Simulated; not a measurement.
# Zn (Zinc): a single-point run

Wanted: a converged single-point run for Zn (Zinc), and a check of what comes out. The structure is shown as the input types it.

The COD entry's cell or inner coordinates are ideal or old and differ from later refinements, so a difference from it is no clean test against experiment.

Computed with an electronic-structure code (DFT, PBE, PAW with the program's default frozen-core files, scalar-relativistic, unless a step's input says otherwise).

1 further run of the same task is left out (it didn't finish).

**1. The system as given**

It takes space group C2/m (No. 12, monoclinic). Conventional cell: a = 8.739 Å, b = 5.046 Å, c = 9.384 Å, α = 90.00°, β = 90.00°, γ = 90.00°.

As a file:

```
Zn
1.0
     5.04557    0.00000    0.00000
    -2.52278    4.36959    0.00000
     0.00000    0.00000    9.38438
Zn
2
Cartesian
  0.1261 2.9859 2.5807
  2.3966 1.3837 6.8037
```

**2. Input and run**

Input file input.yaml:

```yaml
crystal:
  lattice:
    - [5.04556869, 0.0, 0.0]
    - [-2.52278434, 4.36959066, 0.0]
    - [0.0, 0.0, 9.38437981]
  atoms:
    - { symbol: Zn, position: [0.3666666666, 0.6833333334, 0.275] }
    - { symbol: Zn, position: [0.6333333334, 0.3166666666, 0.725] }
kpoints:
  mp_grid: { grid: [13, 13, 6] }
scf:
  occupations: { method: fermi_dirac, width: 0.05 }
  max_iter: 60
hamiltonian:
  xc: pbe
  pseudopotentials: { kind: paw }
output:
  forces: true
  stress: true
  eigenvalues: true
  efg: { contact_densities: true }
  populations: true
```

Command:

```sh
$ dft run input.yaml --threads 1 --pin off --max-ram 2048MiB --backend cpu --events-out ev --progress --plain --runs-dir out
```

What happens when this is run?

The run converged and reported no error. Convergence says nothing about whether the input makes sense.

A unit slip: numbers in bohr are taken as ångström. The shortest distance in the input is 5.05 Å.

Fix: divide the lengths by 1.8897.

Of two timed runs behind this (inputs of 2 atoms), the shorter took 2.1 s of wall time and the longer 64 s, on one thread of Intel Xeon 6975P-C (Granite Rapids). The hosts were shared with other jobs. The program was a development build.
